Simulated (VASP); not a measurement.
# CaAlSiH (P3m1) in VASP: reference runs, part 3 of 3

VASP 6.6.1. Earlier steps stand in the parts before.

**6. Equation of state, PBE, 17.11 Å³/atom (volume scaled by 0.98)**

INCAR

```
SYSTEM = CaAlSiH
  ALGO = Normal
  EDIFF = 1E-7
  ENCUT = 520
  GGA = PE
  ISIF = 2
  ISMEAR = -1
  LASPH = .True.
  LCHARG = .False.
  LREAL = .False.
  LWAVE = .False.
  NBANDS = 17
  NELM = 60
  PREC = Accurate
  SIGMA = 0.05
```

KPOINTS

```
k-points
0
Gamma
  8 8 6
  0 0 0
```

POSCAR

```
CaAlSiH
1.0
    4.1154721418      0.0000000000      0.0000000000
   -2.0577360708      3.5641034233      0.0000000000
    0.0000000000      0.0000000000      4.6666933318
Ca Si Al H
1 1 1 1
Direct
    0.0000000000      0.0000000000      0.9999210000
    0.3333333333      0.6666666667      0.5658920000
    0.6666666667      0.3333333333      0.4571120000
    0.6666666667      0.3333333333      0.0837750000
```

Potentials or basis: VASP PAW PBE potentials, release 64 (Ca_sv, Si, Al, H).

Started as:

```sh
$ cat potpaw_PBE.64/Ca_sv/POTCAR potpaw_PBE.64/Si/POTCAR potpaw_PBE.64/Al/POTCAR potpaw_PBE.64/H/POTCAR > POTCAR
$ mpirun -np 1 vasp_std > vasp.out
```

Run time: 86 s. Hardware: 1 thread of Intel Xeon Platinum 8488C (Sapphire Rapids), shared host; peak memory 0.23 GiB.

Results (log left out):

```
Free energy            : -16.0520 eV
Pressure               : 1.4 GPa
Largest force          : 0.054 eV/Å
Band gap on the k mesh : 0.36 eV, indirect (least direct gap 1.26 eV)
```

**7. Equation of state, PBE, 17.81 Å³/atom (volume scaled by 1.02)**

INCAR

```
PREC = Accurate
ENCUT = 520
EDIFF = 1E-7
ISMEAR = -1
SIGMA = 0.05
LREAL = False
LASPH = True
NELM = 60
ALGO = Normal
ISIF = 2
LWAVE = False
LCHARG = False
GGA = PE
NBANDS = 17
```

KPOINTS

```
regular mesh
0
Gamma
  8 8 6
```

POSCAR

```
CaAlSiH
1.0
    4.1707199711      0.0000000000      0.0000000000
   -2.0853599855      3.6119494470      0.0000000000
    0.0000000000      0.0000000000      4.7293409862
Ca Si Al H
1 1 1 1
Direct
    0.0000000000      0.0000000000      0.9999210000
    0.3333333333      0.6666666667      0.5658920000
    0.6666666667      0.3333333333      0.4571120000
    0.6666666667      0.3333333333      0.0837750000
```

Started as:

```sh
$ cat potpaw_PBE.64/Ca_sv/POTCAR potpaw_PBE.64/Si/POTCAR potpaw_PBE.64/Al/POTCAR potpaw_PBE.64/H/POTCAR > POTCAR
$ mpirun -np 1 vasp_std > vasp.out
```

Wall time 88 s (1 thread of Intel Xeon Platinum 8488C (Sapphire Rapids), shared host); peak memory 0.23 GiB.

The run converged. Its results:

```yaml
Free_energy: -16.0534 eV
Pressure: -1.2 GPa
Largest_force: 0.060 eV/Å
Band_gap_on_the_k_mesh: 0.38 eV, indirect (least direct gap 1.22 eV)
```

**8. Equation of state, PBE, 18.16 Å³/atom (volume scaled by 1.04)**

INCAR

```
SYSTEM = CaAlSiH
PREC     = Accurate       ! precision mode
ENCUT    = 520            ! plane-wave cutoff, eV
EDIFF    = 1E-7           ! SCF threshold, eV
ISMEAR   = -1             ! smearing method
SIGMA    = 0.05           ! smearing width, eV
LREAL    = .FALSE.        ! projectors in reciprocal space
LASPH    = .TRUE.         ! aspherical terms in the spheres
NELM     = 80             ! most SCF steps
ALGO     = Normal         ! electronic algorithm
ISIF     = 2              ! what is computed and relaxed
LWAVE    = .FALSE.        ! write WAVECAR
LCHARG   = .FALSE.        ! write CHGCAR
GGA      = PE             ! functional
NBANDS   = 17             ! bands
```

KPOINTS

```
Automatic mesh
0
G
  8 8 6
  0 0 0
```

POSCAR

```
CaAlSiH
1.0
    4.1978033272      0.0000000000      0.0000000000
   -2.0989016635      3.6354043214      0.0000000000
    0.0000000000      0.0000000000      4.7600518532
Ca Si Al H
1 1 1 1
Direct
    0.0000000000      0.0000000000      0.9999210000
    0.3333333333      0.6666666667      0.5658920000
    0.6666666667      0.3333333333      0.4571120000
    0.6666666667      0.3333333333      0.0837750000
```

Started as:

```sh
$ cat potpaw_PBE.64/Ca_sv/POTCAR potpaw_PBE.64/Si/POTCAR potpaw_PBE.64/Al/POTCAR potpaw_PBE.64/H/POTCAR > POTCAR
$ mpirun -np 1 vasp_std > vasp.out
```

Run time: 71 s. Hardware: 1 thread of Intel Xeon Platinum 8488C (Sapphire Rapids), shared host; peak memory 0.23 GiB.

The run converged. Its results:

| Quantity | Value |
| --- | --- |
| Free energy | -16.0383 eV |
| Pressure | -2.3 GPa |
| Largest force | 0.112 eV/Å |
| Band gap on the k mesh | 0.39 eV, indirect (least direct gap 1.19 eV) |

**9. Equation of state, PBE, 18.51 Å³/atom (volume scaled by 1.06)**

INCAR

```
  PREC = Accurate
  ENCUT = 520
  EDIFF = 1E-7
  ISMEAR = -1
  SIGMA = 0.05
  LREAL = False
  LASPH = True
  NELM = 100
  ALGO = Normal
  ISIF = 2
  LWAVE = False
  LCHARG = False
  GGA = PE
  NBANDS = 17
```

KPOINTS

```
Automatic mesh
0
Gamma
  8 8 6
```

POSCAR

```
CaAlSiH
1.0
    4.2245416489      0.0000000000      0.0000000000
   -2.1122708244      3.6585603872      0.0000000000
    0.0000000000      0.0000000000      4.7903714722
Ca Si Al H
1 1 1 1
Direct
    0.0000000000      0.0000000000      0.9999210000
    0.3333333333      0.6666666667      0.5658920000
    0.6666666667      0.3333333333      0.4571120000
    0.6666666667      0.3333333333      0.0837750000
```

Potentials or basis: VASP PAW PBE potentials, release 64 (Ca_sv, Si, Al, H).

Started as:

```sh
$ cat potpaw_PBE.64/Ca_sv/POTCAR potpaw_PBE.64/Si/POTCAR potpaw_PBE.64/Al/POTCAR potpaw_PBE.64/H/POTCAR > POTCAR
$ mpirun -np 1 vasp_std > vasp.out
```

It took 69 s on 1 thread of Intel Xeon Platinum 8488C (Sapphire Rapids), shared host; peak memory 0.23 GiB.

The run converged. Its results:

* Free energy: -16.0139 eV
* Pressure: -3.3 GPa
* Largest force: 0.160 eV/Å
* Band gap on the k mesh: 0.39 eV, indirect (least direct gap 1.17 eV)

**10. Equation of state, PBE**

No new run: the results of the series are fitted here.

Results:

```yaml
Equilibrium_volume: 17.48 Å³/atom
Bulk_modulus_at_fixed_shape_and_positions: 64 GPa
Pressure_derivative_of_the_bulk_modulus: 3.9
```

Energy against volume, from the lowest point:
| volume (Å³/atom) | energy (meV/atom) |
| --- | --- |
| 16.414 | 14.43 |
| 16.763 | 6.29 |
| 17.113 | 1.59 |
| 17.462 | 0.00 |
| 17.811 | 1.23 |
| 18.160 | 5.01 |
| 18.510 | 11.10 |

Caveat: the cell was scaled at fixed shape and fractional positions, which overstates the stiffness of a crystal with free parameters, most of all of layers and chains.

**11. The runs side by side**

```csv
task,cell,gap on the mesh (eV),pressure (GPa),largest force (eV/Å)
single point,as given,0.37,0.0,0.01
single point,"atoms moved at random, drawn with an rms of 0.05 Å",0.28,0.4,0.43
equation of state,as given,-,-,-
```

Alike in all rows: level PBE; potentials or basis VASP PAW PBE potentials, release 64 (Ca_sv, Si, Al, H); no spin polarisation; k mesh 8 × 8 × 6; cutoff (eV) 520; smearing fermi-dirac 0.05 eV.

Caveats: the cell was scaled at fixed shape and fractional positions, which overstates the stiffness of a crystal with free parameters, most of all of layers and chains (some runs).

Absolute energies hang on the potentials; compare differences alone.
